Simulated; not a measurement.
**TePt: from a guess to a relaxed structure**

All numbers below come from an electronic-structure code, DFT PBE, scalar-relativistic, plane waves, PAW. Cutoff 420 eV, Gaussian smearing, Γ-centred meshes. Cell and atoms relax first on a coarse mesh and then on a finer one. In between, the cell is made exact in the group found at 0.06 Å. In metals the finer mesh still leaves noise of several meV/atom or more. The steps can't lower the symmetry of their start. No spin polarisation.

The guess for TePt was made by a generator: random cell by space group and Wyckoff sites (P4/mmm, No. 123). The dimensions are guesses.

Space group P4/mmm (No. 123). a = 3.259 Å, b = 3.259 Å, c = 4.723 Å, α = 90.00°, β = 90.00°, γ = 90.00°
```csv
atom,site,symmetry,x,y,z
Te,1c,4/mmm,0.5000,0.5000,0.0000
Pt,1d,4/mmm,0.5000,0.5000,0.5000
```

Formation energies are uncorrected and refer to the elements' standard structures at the same level.

Q: Where does the relaxation end?

A: The symmetry stays P4/mmm (No. 123). The volume per atom shrinks by 7.5 %, from 25.1 to 23.2 Å³. The shortest distance goes from 2.36 Å (Te–Pt) to 2.64 Å (Te–Pt). The ratio c/a of the conventional cell changes by a factor of 1.23. The energy falls by about 0.45 eV/atom (the start's value is from the coarse mesh). Conventional cell: a = 2.967 Å, c = 5.272 Å. Around Te lie 2 Pt at 2.64 Å and 4 Te at 2.97 Å; around Pt lie 2 Te at 2.64 Å and 4 Pt at 2.97 Å.

```
Te Pt
1.0
     2.96694    0.00000    0.00000
     0.00000    2.96694    0.00000
     0.00000    0.00000    5.27190
Te Pt
1 1
Direct
  0.50000 0.50000 0.00000
  0.50000 0.50000 0.50000
```

Q: How does it come out in energy, and is it a metal?

A: The formation energy is +0.25 eV/atom and the gap on the 18×18×12 mesh of the 2-atom cell is 0 eV (a metal).

A positive value: parting into the elements would lower its energy.

The last run used Gaussian smearing of 0.10 eV. These runs have no spin–orbit coupling, which can matter for Pt and Te. The reference form of Te is held partly by dispersion forces, which this level lacks. A structure relaxed within its symmetry needn't be a true minimum. Another cell of TePt relaxed alike, in R-3m (a cell as deposited in COD), lies 0.58 eV/atom lower, so this cell isn't the stable form at this level.

Wall times, where recorded: PBE single point (2 atoms), 1.7 s; PBE cell relaxation (3 runs, 2 to 4 atoms), 13 s to 3.5 min each. They ran on one thread of Arm Neoverse V1. Launch command: `dft run input.yaml --threads 1 --pin off --max-ram 2560MiB --backend cpu --events-out ev --progress --plain --runs-dir out`. This isn't a like-for-like benchmark. The hosts were shared with other jobs. The program was a development build.
